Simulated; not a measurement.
# Cu (Fm-3m): notebook

Aim: see how the results for Cu move with the level of theory and the settings. Levels: LDA, BLYP+D3(BJ)+ATM, PBE+D3(BJ)+U, PBE0+D4+U. Tasks: band structure, elastic constants, density of states.

Program: an electronic-structure code. These are calculated values, not measurements. Logs are shortened: lines on timing, memory, paths and dates and some standing lists are left out, and cuts for length are marked.

### Step 1. Starting point

The structure is cubic, space group Fm-3m (No. 225). The conventional cell has a = 3.615 Å, b = 3.615 Å, c = 3.615 Å, α = 90.00°, β = 90.00°, γ = 90.00°. Around Cu (site symmetry m-3m) lie 12 Cu at 2.56 Å.

### Step 2. Band structure, LDA

run.py

```python
import json

import ase.io
import numpy as np
import spglib

import dft as az

atoms = ase.io.read("Cu.cif")
cell, frac, numbers = spglib.find_primitive((atoms.cell[:], atoms.get_scaled_positions(), atoms.numbers), symprec=1e-5)
atoms = ase.Atoms(numbers, cell=cell, scaled_positions=frac, pbc=True)

calculation = (
    az.Crystal.from_ase(atoms)
    .calculation()
    .kpoints(13, 13, 13)
    .functional("lda")
    .pseudopotentials(kind="paw", partial_waves="polarizable")
    .scf(extra_bands=32)
    .occupations(method="tetrahedron")
    .band_structure(path=(((0.0, 0.0, 0.0), (0.5, 0.0, 0.5), (0.5, 0.25, 0.75), (0.375, 0.375, 0.75), (0.0, 0.0,
        0.0), (0.5, 0.5, 0.5), (0.625, 0.25, 0.625), (0.5, 0.25, 0.75), (0.5, 0.5, 0.5), (0.375, 0.375, 0.75)),
        ((0.625, 0.25, 0.625), (0.5, 0.0, 0.5))), intervals=14)
    .fat_bands()
    .forces()
    .stress()
)
outcome = calculation.run(threads=2, events_out="events.jsonl")

report = outcome.report
for line in open("events.jsonl"):
    event = json.loads(line)
    if event["event"] == "scf_iter":
        d = event["data"]
        print(f"SCF {d['iter']:3d}  HF = {d['harris_foulkes_ev']:.6f} eV  dr2 = {d['dr2_ev']:.2e} eV")
    elif event["event"] in ("relax_step", "md_step"):
        d = event["data"]
        print(f"{event['event']} {d['step']:3d}  E = {d['lagrangian_ev']:.6f} eV")
np.set_printoptions(precision=5, suppress=True, linewidth=110)
print("converged:", report["converged"], "after", report["n_iterations"], "iterations")
print(f"free energy {report['free_energy_ev']:.6f} eV, Fermi level {report['fermi_energy_ev']:.4f} eV")
for key in ("band_edges_ev", "magnetization_mub", "site_moments_mub", "site_moments_nc_mub", "forces_ev_ang",
                "stress_gpa"):
    if report.get(key) is not None:
        print(key, np.array(report[key]), sep="\n")
```

Cu.cif

```cif
data_Cu
_cell_length_a 3.61500000
_cell_length_b 3.61500000
_cell_length_c 3.61500000
_cell_angle_alpha 90.00000000
_cell_angle_beta 90.00000000
_cell_angle_gamma 90.00000000
_space_group_name_H-M_alt 'Fm-3m'
_space_group_name_Hall '-F 4 2 3'
_space_group_IT_number 225
loop_
_space_group_symop_operation_xyz
'x,y,z'
'-x,-y,-z'
'-y,x,z'
'y,-x,-z'
'-x,-y,z'
'x,y,-z'
'y,-x,z'
'-y,x,-z'
'x,-y,-z'
'-x,y,z'
'-y,-x,-z'
'y,x,z'
'-x,y,-z'
'x,-y,z'
'y,x,-z'
'-y,-x,z'
'z,x,y'
'-z,-x,-y'
'z,-y,x'
'-z,y,-x'
'z,-x,-y'
'-z,x,y'
'z,y,-x'
'-z,-y,x'
'-z,x,-y'
'z,-x,y'
'-z,-y,-x'
'z,y,x'
'-z,-x,y'
'z,x,-y'
'-z,y,x'
'z,-y,-x'
'y,z,x'
'-y,-z,-x'
'x,z,-y'
'-x,-z,y'
'-y,z,-x'
'y,-z,x'
'-x,z,y'
'x,-z,-y'
'-y,-z,x'
'y,z,-x'
'-x,-z,-y'
'x,z,y'
'y,-z,-x'
'-y,z,x'
'x,-z,y'
'-x,z,-y'
'x,y+1/2,z+1/2'
'-x,-y+1/2,-z+1/2'
'-y,x+1/2,z+1/2'
[... 62 lines left out ...]
'-z+1/2,-x,-y+1/2'
'z+1/2,-y,x+1/2'
'-z+1/2,y,-x+1/2'
'z+1/2,-x,-y+1/2'
'-z+1/2,x,y+1/2'
'z+1/2,y,-x+1/2'
'-z+1/2,-y,x+1/2'
'-z+1/2,x,-y+1/2'
'z+1/2,-x,y+1/2'
'-z+1/2,-y,-x+1/2'
'z+1/2,y,x+1/2'
'-z+1/2,-x,y+1/2'
'z+1/2,x,-y+1/2'
'-z+1/2,y,x+1/2'
'z+1/2,-y,-x+1/2'
'y+1/2,z,x+1/2'
'-y+1/2,-z,-x+1/2'
'x+1/2,z,-y+1/2'
'-x+1/2,-z,y+1/2'
'-y+1/2,z,-x+1/2'
'y+1/2,-z,x+1/2'
'-x+1/2,z,y+1/2'
'x+1/2,-z,-y+1/2'
'-y+1/2,-z,x+1/2'
'y+1/2,z,-x+1/2'
'-x+1/2,-z,-y+1/2'
'x+1/2,z,y+1/2'
'y+1/2,-z,-x+1/2'
'-y+1/2,z,x+1/2'
'x+1/2,-z,y+1/2'
'-x+1/2,z,-y+1/2'
'x+1/2,y+1/2,z'
'-x+1/2,-y+1/2,-z'
'-y+1/2,x+1/2,z'
'y+1/2,-x+1/2,-z'
'-x+1/2,-y+1/2,z'
'x+1/2,y+1/2,-z'
'y+1/2,-x+1/2,z'
'-y+1/2,x+1/2,-z'
'x+1/2,-y+1/2,-z'
'-x+1/2,y+1/2,z'
'-y+1/2,-x+1/2,-z'
'y+1/2,x+1/2,z'
'-x+1/2,y+1/2,-z'
'x+1/2,-y+1/2,z'
'y+1/2,x+1/2,-z'
'-y+1/2,-x+1/2,z'
'z+1/2,x+1/2,y'
'-z+1/2,-x+1/2,-y'
'z+1/2,-y+1/2,x'
'-z+1/2,y+1/2,-x'
'z+1/2,-x+1/2,-y'
'-z+1/2,x+1/2,y'
'z+1/2,y+1/2,-x'
'-z+1/2,-y+1/2,x'
'-z+1/2,x+1/2,-y'
'z+1/2,-x+1/2,y'
'-z+1/2,-y+1/2,-x'
'z+1/2,y+1/2,x'
'-z+1/2,-x+1/2,y'
'z+1/2,x+1/2,-y'
'-z+1/2,y+1/2,x'
'z+1/2,-y+1/2,-x'
'y+1/2,z+1/2,x'
'-y+1/2,-z+1/2,-x'
'x+1/2,z+1/2,-y'
'-x+1/2,-z+1/2,y'
'-y+1/2,z+1/2,-x'
'y+1/2,-z+1/2,x'
'-x+1/2,z+1/2,y'
'x+1/2,-z+1/2,-y'
'-y+1/2,-z+1/2,x'
'y+1/2,z+1/2,-x'
'-x+1/2,-z+1/2,-y'
'x+1/2,z+1/2,y'
'y+1/2,-z+1/2,-x'
'-y+1/2,z+1/2,x'
'x+1/2,-z+1/2,y'
'-x+1/2,z+1/2,-y'
loop_
_atom_site_label
_atom_site_type_symbol
_atom_site_symmetry_multiplicity
_atom_site_Wyckoff_symbol
_atom_site_fract_x
_atom_site_fract_y
_atom_site_fract_z
_atom_site_occupancy
Cu1 Cu 4 a 0.0000000000 0.0000000000 0.0000000000 1
```

Potentials or basis: built-in PAW polarizable.

On the command line:

```
> python run.py
```

Log:

```text
DeckWarning: output.forces, output.stress, relax.cell or npt_langevin: where a Kohn–Sham band that disperses or a degenerate level is filled in part under the method tetrahedron, the forces or the stress that this run publishes need not agree with its energy (scf.occupations.method in the input reference, under Limitations); prefer a smearing scheme for the forces or the stress
DeckWarning: basis.ecutwfc = 420 eV, auto-derived from the records' recommended cutoffs: set by Cu (normal level)
PlacementWarning: RAYON_NUM_THREADS=2 ignored (pool sized by the plan → 2); use plan(threads=…)
SCF   1  HF = -6555.689017 eV  dr2 = 2.99e-02 eV
SCF   2  HF = -6555.696195 eV  dr2 = 5.41e-02 eV
SCF   3  HF = -6555.681433 eV  dr2 = 1.53e-04 eV
SCF   4  HF = -6555.681399 eV  dr2 = 1.25e-05 eV
SCF   5  HF = -6555.681398 eV  dr2 = 5.27e-08 eV
SCF   6  HF = -6555.681398 eV  dr2 = 2.15e-10 eV
converged: True after 6 iterations
free energy -6555.681398 eV, Fermi level 16.3949 eV
magnetization_mub
0.0
forces_ev_ang
[[-0.  0. -0.]]
stress_gpa
[[-12.61986   0.       -0.     ]
 [  0.      -12.61986   0.     ]
 [  0.       -0.      -12.61986]]
```

bands.tsv:

```text
# k_distance	band_0	band_1	band_2	band_3	band_4	band_5	band_6	band_7	band_8	band_9	band_10	band_11	band_12	band_13	band_14	band_15	band_16	band_17	band_18	band_19	band_20	band_21	band_22	band_23	band_24	band_25	band_26	band_27	band_28	band_29	band_30	band_31	band_32	band_33	band_34	band_35	band_36	band_37	band_38	band_39	band_40	band_41
# fermi_ev = 16.394940
# lock_threshold_ev = 1e-12
# [0, 0, 0] at k_distance = 0.000000
# [0.5, 0, 0.5] at k_distance = 1.738087
# [0.5, 0.25, 0.75] at k_distance = 2.607131
# [0.375, 0.375, 0.75] at k_distance = 3.221637
[... 141 lines left out ...]
10.542618	-111.793925	-69.653119	-69.631201	-69.599928	-4.388212	-4.156564	-2.844697	-2.124300	-1.743749	4.231567	5.635689	7.704457	14.938827	19.217105	28.637777	36.103836	37.280678	39.940467	41.756180	48.738811	49.538542	55.105152	56.816712	57.060306	60.047646	60.522057	61.055744	61.593712	64.966557	69.009663	72.073750	72.952540	78.223524	79.398080	86.017748	86.196631	91.198846	91.252098	92.090306	93.465940	93.892476	94.481481
10.586512	-111.793826	-69.655428	-69.628768	-69.600997	-4.452078	-4.197252	-2.743960	-2.077749	-1.716735	3.916854	6.202908	7.607921	14.667153	19.122306	27.738979	36.566615	37.889771	40.533230	42.231164	49.170879	50.066865	54.835857	55.920571	56.577972	59.370016	60.398917	60.502208	60.971786	64.277172	69.965965	72.403718	72.964100	79.313480	79.466545	85.997743	86.847919	91.109694	91.497199	92.689050	93.355174	93.625428	94.441365
10.630405	-111.793747	-69.657609	-69.626326	-69.602013	-4.515727	-4.237710	-2.638309	-2.031613	-1.691539	3.612957	6.767851	7.536360	14.412295	19.033089	26.856945	37.040717	38.510318	41.131391	42.717921	49.614961	50.581820	54.565855	55.042904	56.021347	58.708263	60.045883	60.286836	60.321455	63.609191	70.396652	72.427836	73.736840	79.632801	80.400243	85.814413	87.740424	90.977338	91.786132	93.006236	93.373620	93.581803	94.434172
10.674298	-111.793698	-69.659659	-69.623931	-69.602970	-4.578110	-4.277305	-2.528358	-1.986423	-1.668207	3.320398	7.228601	7.589173	14.174850	18.947788	25.992666	37.525126	39.142096	41.734439	43.212371	50.068073	51.076707	54.185738	54.289629	55.401690	58.070571	59.639702	59.682192	60.184900	62.958506	70.053852	73.258247	74.342198	79.945666	81.472961	85.646268	88.668588	90.855201	92.053613	93.003431	93.123481	94.192421	94.466150
10.718192	-111.793650	-69.661558	-69.621584	-69.603864	-4.638321	-4.315377	-2.414905	-1.942723	-1.646780	3.040258	7.291208	8.057727	13.955425	18.865067	25.152317	38.018435	39.784878	42.341753	43.716957	50.534213	51.542161	53.351075	53.999553	54.738714	57.466717	58.958065	59.411905	60.092593	62.325023	69.452882	74.392727	74.771670	80.449860	82.518170	85.494545	89.612063	90.743414	92.287096	92.899489	93.004858	94.568061	94.873923
10.762085	-111.793614	-69.663304	-69.619339	-69.604689	-4.695536	-4.351337	-2.298994	-1.901063	-1.627295	2.773479	7.248932	8.645574	13.754621	18.782313	24.338736	38.518681	40.438304	42.952541	44.227041	51.010225	51.956744	52.541271	53.685844	54.062085	56.908382	58.273979	59.222909	60.009599	61.705063	68.800257	75.033044	75.614387	81.124523	83.518683	85.359175	90.538020	90.642080	92.483713	92.686947	93.070906	94.751154	95.580817
10.805978	-111.793594	-69.664888	-69.617241	-69.605441	-4.748993	-4.384676	-2.181985	-1.861989	-1.609784	2.521443	7.201309	9.249290	13.572990	18.695999	23.557223	39.023085	41.101900	43.565698	44.737801	51.492455	51.759379	52.245588	53.337596	53.452799	56.407494	57.589448	59.108063	59.935705	61.093709	68.145880	75.163325	76.871244	81.926802	84.450854	85.240912	90.551279	91.376775	92.482679	92.682475	93.225674	95.028771	96.305863
10.849872	-111.793577	-69.666304	-69.615299	-69.606114	-4.797971	-4.414952	-2.065655	-1.826028	-1.594274	2.285942	7.157795	9.854616	13.411187	18.601584	22.817995	39.527649	41.774981	44.179828	45.246949	51.009603	51.983412	52.109936	52.945736	53.212757	55.976771	56.926181	59.061650	59.870762	60.496302	67.508450	75.214188	78.142358	82.810133	85.141148	85.293291	90.471069	91.941840	92.281474	93.041056	93.497604	95.412307	97.046872
10.893765	-111.793565	-69.667544	-69.613553	-69.606706	-4.841820	-4.441816	-1.952308	-1.793689	-1.580787	2.069292	7.120051	10.453106	13.269714	18.492199	22.132885	40.026510	42.456498	44.792673	45.746682	50.297961	51.513533	52.478239	52.507002	53.379567	55.621418	56.287715	59.077941	59.814660	59.911408	66.899907	75.216534	79.412214	83.730746	85.062616	86.019626	90.401496	92.074674	92.112205	93.643932	93.906289	95.914064	97.802216
10.937658	-111.793546	-69.668600	-69.612009	-69.607212	-4.879949	-4.464971	-1.844893	-1.765435	-1.569344	1.874462	7.088541	11.035246	13.149081	18.359595	21.519405	40.510948	43.145156	45.401411	46.231248	49.633331	50.798675	52.027239	52.978020	53.613188	55.340172	55.686189	59.153883	59.342259	59.767561	66.332371	75.196367	80.662677	84.661535	85.011265	86.614222	90.343057	91.850593	92.074336	94.273244	94.464601	96.595774	98.442733
10.981552	-111.793542	-69.669473	-69.610730	-69.607631	-4.911864	-4.484207	-1.747127	-1.741700	-1.559961	1.705158	7.062925	11.585636	13.049717	18.195003	20.999328	40.967762	43.836812	45.998171	46.679444	49.028937	50.061340	51.518488	53.464066	53.819858	55.126091	55.137168	58.795371	59.265940	59.728875	65.819051	75.163039	81.858426	85.001414	85.552612	87.068903	90.294794	91.580940	91.929792	94.797805	95.169429	97.208951	97.310357
11.025445	-111.793541	-69.670157	-69.609716	-69.607959	-4.937134	-4.499341	-1.722839	-1.663418	-1.552651	1.565801	7.043218	12.082721	12.972013	17.999734	20.593424	41.377279	44.525246	46.571717	47.075543	48.504563	49.329419	51.002704	53.927535	53.982124	54.662373	54.970270	58.283937	59.399983	59.698844	65.378474	75.129953	82.927892	85.072853	86.375006	87.394971	90.257253	91.240379	91.720820	95.196011	95.998633	96.162327	98.048209
11.069338	-111.793525	-69.670647	-69.608968	-69.608183	-4.955407	-4.510241	-1.709115	-1.598621	-1.547419	1.461257	7.029471	12.493405	12.916446	17.796569	20.312025	41.711474	45.193177	47.099634	47.394925	48.088382	48.627456	50.518156	54.096591	54.262603	54.370614	54.867231	57.835303	59.530458	59.677952	65.034453	75.104691	83.714036	85.318942	87.097014	87.620534	90.231009	90.821435	91.483960	95.375004	95.473597	96.912854	98.698982
11.113232	-111.793525	-69.670942	-69.608522	-69.608325	-4.966479	-4.516817	-1.700816	-1.557404	-1.544280	1.396189	7.021145	12.771852	12.882916	17.635037	20.150674	41.934838	45.782730	47.509268	47.604169	47.815753	48.016513	50.126868	54.036917	54.164121	54.664929	54.806375	57.502637	59.625608	59.665072	64.812245	75.086701	84.085844	85.737375	87.595282	87.742495	90.214881	90.402972	91.272392	94.897955	95.637299	97.809682	99.138560
11.157125	-111.793525	-69.671040	-69.608373	-69.608373	-4.970186	-4.519015	-1.698034	-1.543233	-1.543233	1.374067	7.018378	12.871723	12.871723	17.572409	20.098629	42.014080	46.071882	47.677656	47.677656	47.720087	47.720087	49.964219	53.952456	54.186394	54.786461	54.786461	57.373779	59.660780	59.660780	64.735076	75.080511	84.176021	85.962848	87.781763	87.781763	90.209505	90.209505	91.183276	94.740699	95.691322	98.317076	99.294838
```

fatbands.tsv:

```text
# ik	k_distance	band	e_minus_ef	cu0_l0_3S	cu0_l0_4S	cu0_l1_3P	cu0_l2_3D
# fermi_ev = 16.394940
# lock_threshold_ev = 1e-12
# [0, 0, 0] at k_distance = 0.000000
# [0.5, 0, 0.5] at k_distance = 1.738087
# [0.5, 0.25, 0.75] at k_distance = 2.607131
# [0.375, 0.375, 0.75] at k_distance = 3.221637
# [0, 0, 0] at k_distance = 5.065157
# [0.5, 0.5, 0.5] at k_distance = 6.570385
# [0.625, 0.25, 0.625] at k_distance = 7.634742
# [0.5, 0.25, 0.75] at k_distance = 8.249248
# [0.5, 0.5, 0.5] at k_distance = 9.478262
# [0.375, 0.375, 0.75] at k_distance = 10.542618
# [0.625, 0.25, 0.625] at k_distance = 10.542618
# [0.5, 0, 0.5] at k_distance = 11.157125
# jumps = 127
# n_points = 142
0	0.000000	0	-111.812598	0.984584	0.015416	0.000000	0.000000
0	0.000000	1	-69.566063	0.000000	0.000000	0.999996	0.000000
0	0.000000	2	-69.566063	0.000000	0.000000	0.999996	0.000000
0	0.000000	3	-69.566063	0.000000	0.000000	0.999996	0.000000
0	0.000000	4	-9.484859	0.015376	0.981882	0.000000	0.000000
0	0.000000	5	-3.110405	0.000000	0.000000	0.000000	0.999947
[... 3273 lines left out ...]
78	7.178589	3	-69.590740	0.000000	0.000000	0.999891	0.000106
78	7.178589	4	-4.467047	0.000106	0.086806	0.000794	0.909514
78	7.
```

Run time: 3.8 s. Hardware: 2 threads of Arm Neoverse V1, shared host; peak memory 0.43 GiB.

Results:

* Free energy: -6555.6814 eV
* Pressure: -12.6 GPa
* Band gap on the k mesh: none (metal or under the smearing width)

Levels at the corners of the path, in eV from the Fermi level:
| point | band 6 | band 7 | band 8 | band 9 | band 10 | band 11 | band 12 | band 13 |
| --- | --- | --- | --- | --- | --- | --- | --- | --- |
| Γ | -3.11 | -3.11 | -3.11 | -2.26 | -2.26 | 22.65 | 24.93 | 24.93 |
| X | -4.52 | -1.70 | -1.54 | -1.54 | 1.37 | 7.02 | 12.87 | 12.87 |
| W | -3.62 | -3.62 | -2.30 | -1.54 | 6.10 | 6.10 | 8.29 | 8.56 |
| K | -4.16 | -2.84 | -2.12 | -1.74 | 4.23 | 5.64 | 7.70 | 14.94 |
| Γ | -3.11 | -3.11 | -3.11 | -2.26 | -2.26 | 22.65 | 24.93 | 24.93 |
| L | -3.14 | -3.14 | -1.69 | -1.69 | -1.09 | 3.64 | 21.15 | 21.70 |
| U | -4.16 | -2.84 | -2.12 | -1.74 | 4.23 | 5.64 | 7.70 | 14.94 |
| W | -3.62 | -3.62 | -2.30 | -1.54 | 6.10 | 6.10 | 8.29 | 8.56 |
| L | -3.14 | -3.14 | -1.69 | -1.69 | -1.09 | 3.64 | 21.15 | 21.70 |
| K | -4.16 | -2.84 | -2.12 | -1.74 | 4.23 | 5.64 | 7.70 | 14.94 |
| U | -4.16 | -2.84 | -2.12 | -1.74 | 4.23 | 5.64 | 7.70 | 14.94 |
| X | -4.52 | -1.70 | -1.54 | -1.54 | 1.37 | 7.02 | 12.87 | 12.87 |

Caveat: with tetrahedron occupations forces and stress needn't match the slope of the energy.

(Continued in part 2 of 3.)
